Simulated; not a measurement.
The system is InAs.

```
CELL_PARAMETERS angstrom
4.31140 0.00000 0.00000
-2.15570 3.73378 0.00000
0.00000 0.00000 7.08879
ATOMIC_POSITIONS crystal
In 0.33333 0.66667 0.00059
In 0.66667 0.33333 0.50059
As 0.33333 0.66667 0.37491
As 0.66667 0.33333 0.87491
```

Measurements of this composition are mostly on another form, of space group No. 216.

Base run:

* Program: an electronic-structure code
* Functional: r2SCAN
* Potentials or basis: built-in PAW
* Cutoff: 500 eV (not typed: the program's choice for these potentials)
* k mesh: 7 × 7 × 4
* Occupations: fermi-dirac, width 0.05 eV
* Spin: no spin polarisation

Its results: band gap on the k mesh 0.13 eV, direct; pressure -0.1 GPa; largest force 0.003 eV/Å.

**Question.** The run is repeated on the same cell with these changes: functional from r2SCAN to PBE; cutoff from 500 eV (not typed: the program's choice for these potentials) to 420 eV (not typed: the program's choice for these potentials); k mesh from 7 × 7 × 4 to 3 × 3 × 2. What comes out?

**Answer.** Band gap on the k mesh none (metal or under the smearing width); pressure 3.0 GPa; largest force 0.122 eV/Å.

Several settings changed at once, so the effect can't be laid on one alone.

Caveats: some runs use coarse meshes; spin-orbit coupling is left out, which moves the levels of the heavy elements (some runs); the PAW data sets come from PBE, with cores solved anew for the run's functional, which leaves a small shift of forces and pressure (some runs); this crystal is a semiconductor, whose small gap the functional closes, so the metal is an error of the method (some runs).

Wall-clock times with 4 atoms in the input: PBE single point, 1.8 s; r2SCAN band structure, 36 s. They ran on 2 threads of Arm Neoverse V1. Launch command: `dft run input.yaml --threads 2 --pin off --max-ram 5120MiB --backend cpu --events-out ev --progress --plain --runs-dir out`. The times give a sense of scale, and aren't a controlled comparison. The hosts were shared, and the program was a development build.
